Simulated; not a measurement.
# MgCl2: a single-point run

Aim: a sound single-point run of MgCl2. The structure is shown as the input types it.

Program: an electronic-structure code. Level of theory: density functional or hybrid calculation with the settings of its input, plane waves (as first typed). These are calculated values, not measurements.

3 further runs of the same task are left out: 1 for a known fault of the program, 2 that didn't finish.

## (1) Starting point

It takes space group P-3m1 (No. 164, trigonal). The conventional cell has a = 3.623 Å, b = 3.623 Å, c = 5.837 Å, α = 90.00°, β = 90.00°, γ = 120.00°. Mg (site symmetry -3m) has 6 Cl at 2.50 Å as nearest neighbours. Around Cl (site symmetry 3m) lie 3 Mg at 2.50 Å.

As a file:

```cif
data_structure
_symmetry_space_group_name_H-M 'P 1'
_symmetry_Int_Tables_number 1
_cell_length_a 3.6233
_cell_length_b 3.6233
_cell_length_c 5.8375
_cell_angle_alpha 90.000
_cell_angle_beta 90.000
_cell_angle_gamma 120.000
_cell_volume 66.37
loop_
_atom_site_label
_atom_site_type_symbol
_atom_site_fract_x
_atom_site_fract_y
_atom_site_fract_z
_atom_site_occupancy
Mg1 Mg 0.00000 0.00000 0.00000 1
Cl1 Cl 0.33333 0.66667 0.23443 1
Cl2 Cl 0.66667 0.33333 0.76557 1
```

## (2) Input and run

input.yaml

```yaml
crystal:
  lattice:
    - [3.6232578154, 0.0, 0.0]
    - [-1.8116289077, 3.1378333126, 0.0]
    - [0.0, 0.0, 5.8374516199]
  atoms:
    - { symbol: Mg, position: [0.0, 0.0, 0.0] }
    - { symbol: Cl, position: [0.3333333333, 0.6666666667, 0.2344268839] }
    - { symbol: Cl, position: [0.6666666667, 0.3333333333, 0.7655731161] }
kpoints:
  mp_grid: { grid: [6, 6, 4] }
hamiltonian:
  xc: pbe
scf:
  occupations: { method: fixed }
  n_extra_bands: 4
  convergence: { dr2_threshold: 1.0e-20 }
  max_iter: 53
output:
  forces: true
  stress: true
  eigenvalues: true
```

Command:

```console
$ dft run input.yaml --threads 4 --pin off --max-ram 3686MiB --backend cpu --events-out ev --progress --plain --runs-dir out
```

**Question.** How will this run end, and is anything wrong with its input?

This run ends as converged. Convergence says nothing about whether the input makes sense.

In the input, scf.convergence.dr2_threshold is 1.0e-20. The risk: threshold needlessly tight. Once met, so tight a threshold does no harm; it costs cycles.

Run again and compare: delete scf.convergence.dr2_threshold (the default then holds).

Run times: of two timed runs behind this (inputs of 3 atoms), the shorter took 1.1 s of wall time and the longer 1.6 s, on 4 threads (processor not recorded). Of these: PBE single point, 1.1 s. The program was a development build.
